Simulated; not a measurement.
From band curvature to drive current

Plane-wave DFT, PBE, scalar-relativistic PAW potentials, cutoff 420 eV, no spin-orbit coupling; no spin polarisation. Relaxed crystals whose conduction band edge is a single valley at Γ; masses by central differences along the Cartesian axes of the standard setting.

| crystal | gap (eV) | gap kind | m_x | m_y | m_z (mₑ) |
| --- | --- | --- | --- | --- | --- |
| TiO₂ (P4_2/mnm) | 1.86 | direct | 1.16 | 1.16 | 0.577 |
| InGaO₃ (P6_3/mmc) | 1.34 | indirect | 0.19 | 0.19 | 0.16 |
| InPS₄ (I-4) | 2.33 | indirect | 0.392 | 0.392 | 0.458 |
| GaN (P6_3mc) | 1.71 | direct | 0.16 | 0.16 | 0.144 |

Q: Take a film 3 nm thick, normal along z, current along x, at 300 K. Work out the injection velocity, the density-of-states capacitance and the confinement shift.

A: For a non-degenerate gas v_T = √(2k_BT/πm_x) = 5.38×10⁶ cm/s ÷ √(m_x/mₑ); one valley with both spins has C_Q = e²√(m_x m_y)/πħ² = 66.9 μF/cm² × √(m_x m_y)/mₑ; hard walls lift the first subband by ħ²π²/(2m_z t²) = 376 meV nm² ÷ (t² m_z/mₑ).
| crystal | v_T (10⁷ cm/s) | C_Q (μF/cm²) | shift (meV) |
| --- | --- | --- | --- |
| TiO₂ (P4_2/mnm) | 0.50 | 77.6 | 72 |
| InGaO₃ (P6_3/mmc) | 1.23 | 12.7 | 261 |
| InPS₄ (I-4) | 0.86 | 26.2 | 91 |
| GaN (P6_3mc) | 1.34 | 10.7 | 290 |

Q: With a gate oxide of 1 nm equivalent thickness (3.45 μF/cm²), which gives the most current per gate overdrive in the ballistic limit?

A: The gate capacitance is the series value C_G = 1/(1/C_ox + 1/C_Q), and the current goes as C_G v_T: GaN (P6_3mc) 1.00, InGaO₃ (P6_3/mmc) 0.95, InPS₄ (I-4) 0.75, TiO₂ (P4_2/mnm) 0.47 (relative). For an isotropic mass C_G v_T peaks where C_Q = C_ox, at about 0.05 mₑ. This measure doesn't part those within 10 % of the top value: GaN (P6_3mc), InGaO₃ (P6_3/mmc). C_Q is the degenerate value and v_T the non-degenerate one; at high drain bias only forward-going states fill, which halves C_Q, while degeneracy raises the velocity, so values within about 10 % of each other aren't ranked. Scattering and the charge centroid are left out, and so are side valleys, which confinement lifts less and can make the lowest. In oxides whose conduction band is of d states, electrons tend to self-trap as polarons, and the band mass says little. Semilocal functionals give gaps too small and so, as a rule, masses too light.

Cost: about 8.2 core-minutes for the runs cited, on Arm Neoverse V2, Intel Xeon Platinum 8488C (Sapphire Rapids), AMD EPYC 9R45 (Zen 5) (shared hosts).